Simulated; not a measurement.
**TiP under changes of volume**

One of the cells (18.905 Å³/atom); the others are scaled copies at fixed shape and fractional positions:

```xyz
4
Lattice="4.2339 0.0000 0.0000 -2.1170 3.6667 0.0000 0.0000 0.0000 4.8709" Properties=species:S:1:pos:R:3 pbc="T T T"
Ti    0.0000    2.4444    1.2177
Ti    2.1170    1.2222    3.6532
P     2.1170    1.2222    1.2177
P     0.0000    2.4444    3.6532
```

The cell comes from a database or a generator and needn't be the stable form of this composition.

* Program: an electronic-structure code
* Functional: PBEsol
* Potentials or basis: built-in PAW
* Cutoff: 420 eV (not typed: the program's choice for these potentials)
* k mesh: 7 × 7 × 6
* Occupations: fermi-dirac, width 0.05 eV
* Spin: no spin polarisation

```csv
volume (Å³/atom),energy over the lowest point (meV/atom),pressure (GPa)
17.770,4.96,3.4
18.148,0.00,0.9
18.526,0.81,-1.5
18.905,6.81,-3.5
19.283,?,?
19.661,32.43,-7.1
20.039,51.17,-8.7
```

Problem. What does the run at 19.283 Å³/atom give?

Solution. Energy over the lowest point 17.50 meV/atom; pressure -5.4 GPa.

Worked out: A Birch-Murnaghan fit of order 3 (a polynomial in V^(-2/3)) to the other rows has its minimum at 18.28 Å³/atom with B0 = V·E''(V) = 114 GPa and B' = 4.0 at fixed shape and positions, which overstates the stiffness. It gives 17.51 meV/atom at 19.283 Å³/atom, against the run's 17.50, and -dE/dV = -5.5 GPa, against -5.4.

Energies are extrapolated to zero smearing.

Caveats: the PAW data sets come from PBE, with cores solved anew for the run's functional, which leaves a small shift of forces and pressure.

Run times: 7 timed runs behind this (PBEsol single point; inputs of 4 atoms) took 1.9 to 2.8 s of wall time each (median 2.1 s), on one thread of Intel Xeon at 2.3 GHz. Launch command: `dft run input.yaml --threads 1 --pin off --max-ram 3584MiB --backend cpu --events-out ev --progress --plain --runs-dir out`. The hosts were shared with other jobs. The program was a development build.
